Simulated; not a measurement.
# ¹⁷⁶Lu nuclear quadrupole resonance in LuPO4

Cell: an entry of the Crystallography Open Database (COD) (listed for 673 K), its atoms then relaxed with PBE in this cell.

Space group I4_1/amd:1 (No. 141); a = 6.8050, c = 5.9725 Å.

| site | Wyckoff | site symmetry | x | y | z |
| --- | --- | --- | --- | --- | --- |
| Lu | 4a | -4m2 | 0.0000 | 0.5000 | 0.2500 |
| P | 4b | -4m2 | 0.0000 | 0.0000 | 0.5000 |
| O | 16h | .m. | 0.0000 | 0.1773 | 0.3371 |

One atom of each set is listed; the run and its k-mesh use a cell of 12 atoms with edges of 5.66, 5.66, 5.66 Å.

Method: Kohn–Sham DFT, PBE, plane waves and PAW, scalar-relativistic, 420 eV cutoff, Γ-centred 5×5×5 k-points, Fermi–Dirac smearing 0.02 eV.

¹⁷⁶Lu: I = 7, Q = 4970 mb (year-2017 value). Static lattice, zero field.

(1) The simulated lines lie at 3.26, 9.77, 16.3, 22.8, 29.3, 35.8, 42.3 MHz. What are |C_Q|, η and |V_zz| at Lu?

## Answers

(1) The lines follow from diagonalising the quadrupole Hamiltonian. Here |C_Q| = 395 MHz, η = 0.00 and |V_zz| = 3.29 × 10²¹ V/m². The calculation gives V_zz negative; the lines don't show the sign. The site has 8 O at 2.26–2.35 Å.

An axis of threefold or higher order runs through Lu, so V_zz lies along it and η is zero.

Without spin–orbit coupling the gradients at and beside Lu can be off by some per cent, at some sites by more.

Timing: the run behind this (12 atoms in its input) took 55 s (wall time) on one thread of Arm Neoverse V1. Command: `dft run input.yaml --threads 1 --pin off --max-ram 2560MiB --backend cpu --events-out ev --progress --plain --runs-dir out`. The host was shared, so the time is rough. The program was a development build.
